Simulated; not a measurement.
Run this with the DFT code, driven from Python and show what comes out.

`run_edit.py`:
```python
"""Editing single keys of the input for YbAs."""

import warnings

import dft as az
from pymatgen.core import Lattice, Structure
from pymatgen.io.ase import AseAtomsAdaptor

warnings.simplefilter("ignore", az.DeckWarning)

pmg_structure = Structure(
    Lattice([(0.0, 2.849, 2.849), (2.849, 0.0, 2.849), (2.849, 2.849, 0.0)]),
    ["Yb", "As"],
    [
        (0.0, 0.0, 0.0),
        (0.5, 0.5, 0.5),
    ],
)
cell = az.Crystal.from_ase(AseAtomsAdaptor.get_atoms(pmg_structure))

setup = (
    cell.calculation()
    .functional("pbe")
    .basis(550)
    .kpoints(10)
    .occupations("Fermi-Dirac")
    .band_table()
)
typed = setup.input()
rows = []
for value in [2, 6, 12]:
    edited = typed.set(az.key.scf.n_extra_bands, value)
    data = az.Session.from_dict(edited).plan().execute().report
    rows.append((value, data["free_energy_ev"], data["n_iterations"], len(data["eigenvalues_ev"][0]) if "eigenvalues_ev" in data else 0))
print("   extra bands            F eV      iterations    bands listed")
for row in rows:
    print(f"{str(row[0]):>14s}  {row[1]:14.5f}  {row[2]:14d}  {row[3]:14d}")
```

```console
$ python run_edit.py
   extra bands            F eV      iterations    bands listed
             2    -18653.45533               9              22
             6    -18653.45533               9              26
            12    -18653.45533               9              32
```

Caveats:
- Total energies depend on the potentials; only differences at equal settings carry meaning. A total without «per atom» is that of the cell as typed.
- Semilocal functionals put the nearly full 4f shell of Yb too close to the Fermi level.
- The structure is a deposited one; some such entries were measured under pressure or heat, so a shift against it needn't be the functional's error alone.
- Run time: 13 s on 1 thread of Intel(R) Xeon(R) Platinum 8375C CPU @ 2.90GHz (Ice Lake), with other jobs on the host, peak memory 0.54 GiB.
